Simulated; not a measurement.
Cd2SeS:

```xyz
4
Lattice="4.2977 0.0000 0.0000 -2.1488 3.7219 0.0000 0.0000 0.0000 7.0079" Properties=species:S:1:pos:R:3 pbc="T T T"
Cd    0.0000    2.4813    0.0676
Cd    0.0000    0.0000    3.4354
Se    0.0000    2.4813    4.3851
S     0.0000    0.0000    0.8576
```

The cell comes from a database or a generator and needn't be the stable form of this composition.

| Quantity | Value |
| --- | --- |
| Program | unnamed code |
| Task | relaxation of cell and atoms |
| Functional | r2SCAN |
| Dispersion | D3(BJ) |
| Potentials or basis | built-in PAW |
| Cutoff | 500 eV (not typed: the program's choice for these potentials) |
| k mesh | 7 × 7 × 4 |
| Occupations | fermi-dirac, width 0.05 eV |
| Spin | no spin polarisation |

At the start: volume 28.02 Å³/atom.

Problem. Where does the relaxation end?

Solution. It ends after 5 steps and the volume is 26.67 Å³/atom (-4.8 %); space group P3m1 (No. 156, to 0.05 Å).

The path:
| step | energy change (eV) | largest force (eV/Å) | volume (Å³) |
| --- | --- | --- | --- |
| 1 | 0.0000 | 0.0254 | 112.09 |
| 2 | -0.0401 | 0.1115 | 104.78 |
| 3 | -0.0471 | 0.0089 | 106.83 |
| 4 | -0.0472 | 0.0007 | 106.66 |
| 5 | -0.0460 | 0.0007 | 106.66 |

Final structure:
```yaml
crystal:
  lattice:
    - [4.22647, 0.00000, 0.00000]
    - [-2.11324, 3.66023, 0.00000]
    - [0.00000, 0.00000, 6.89490]
  atoms:
    - { symbol: Cd, position: [0.33333, 0.66667, 0.01065] }
    - { symbol: Cd, position: [0.00000, 0.00000, 0.48909] }
    - { symbol: Se, position: [0.33333, 0.66667, 0.62674] }
    - { symbol: S, position: [0.00000, 0.00000, 0.12151] }
```

Caveat: the plane-wave basis is chosen anew once the cell has moved, so the energies of steps on either side of that aren't comparable; the PAW data sets come from PBE, with cores solved anew for the run's functional, which leaves a small shift of forces and pressure; the dispersion damping was fitted for another functional or another form of the correction.

Run time: the r2SCAN+D3(BJ) cell relaxation behind this (4 atoms in its input) took 18 s of wall time on 2 threads of AMD EPYC 9R45 (Zen 5), with a peak memory of 0.74 GiB. The command was `dft run input.yaml --threads 2 --pin off --max-ram 5632MiB --backend cpu --events-out ev --progress --plain --runs-dir out`. The host was shared with other jobs. The program was a development build.
